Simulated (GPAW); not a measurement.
Crystal: SnO.

```
Sn O
1.0
     3.81370    0.00000    0.00000
     0.00000    3.81370    0.00000
     0.00000    0.00000    4.88691
Sn O
2 2
Direct
  0.50000 0.00000 0.76463
  0.00000 0.50000 0.23537
  0.00000 0.00000 0.00000
  0.50000 0.50000 0.00000
```

The cell is a database's computed one.

```yaml
Program: GPAW 26.7.0
Task: relaxation of cell and atoms
Functional: PBEsol
Dispersion: D3(BJ)+ATM
Potentials_or_basis: PAW data sets generated in the run's folder for this functional
Cutoff: 800 eV
Basis: pw
k_mesh: 5 × 5 × 4
Occupations: fermi-dirac, width 0.05 eV
Spin: no spin polarisation
```

At the start: pressure -3.0 GPa; volume 17.77 Å³/atom.

Q: Where does the relaxation end?

A: Over 12 steps the energy falls by 15.3 meV/atom and the volume is 16.18 Å³/atom (-9.0 %); space group P4/nmm (No. 129, to 0.05 Å).

Step by step:
| step | energy change (eV) | largest force (eV/Å) | pressure (GPa) | volume (Å³) |
| --- | --- | --- | --- | --- |
| 1 | 0.0000 | 0.0209 | -2.98 | 71.08 |
| 2 | -0.0043 | 0.0628 | -2.68 | 70.83 |
| 3 | -0.0272 | 0.4022 | 0.28 | 68.24 |
| 4 | -0.0312 | 0.3553 | 0.41 | 67.83 |
| 5 | -0.0416 | 0.0330 | 0.09 | 66.51 |
| 6 | -0.0427 | 0.0406 | -0.02 | 66.25 |
| 7 | -0.0449 | 0.1261 | -0.18 | 65.92 |
| 8 | -0.0498 | 0.2335 | -0.43 | 65.30 |
| 9 | -0.0556 | 0.2498 | -0.49 | 64.68 |
| 10 | -0.0596 | 0.1494 | -0.31 | 64.51 |
| 11 | -0.0611 | 0.0328 | -0.09 | 64.65 |
| 12 | -0.0612 | 0.0019 | -0.01 | 64.70 |

Final structure:
```cif
data_structure
_symmetry_space_group_name_H-M 'P 1'
_symmetry_Int_Tables_number 1
_cell_length_a 3.7626
_cell_length_b 3.7626
_cell_length_c 4.5703
_cell_angle_alpha 90.000
_cell_angle_beta 90.000
_cell_angle_gamma 90.000
_cell_volume 64.70
loop_
_atom_site_label
_atom_site_type_symbol
_atom_site_fract_x
_atom_site_fract_y
_atom_site_fract_z
_atom_site_occupancy
Sn1 Sn 0.50000 0.00000 0.74718 1
Sn2 Sn 0.00000 0.50000 0.25282 1
O1 O 0.00000 0.00000 0.00000 1
O2 O 0.50000 0.50000 0.00000 1
```

Caveat: the real-space grid changes only in steps as the cell moves; pairwise dispersion overbinds metals, which lowers pressure and volume.

The GPAW run behind this (4 atoms in its input) took 4.9 min (wall time) on one thread of Arm Neoverse V2. The host was shared with other jobs, which can slow a run.
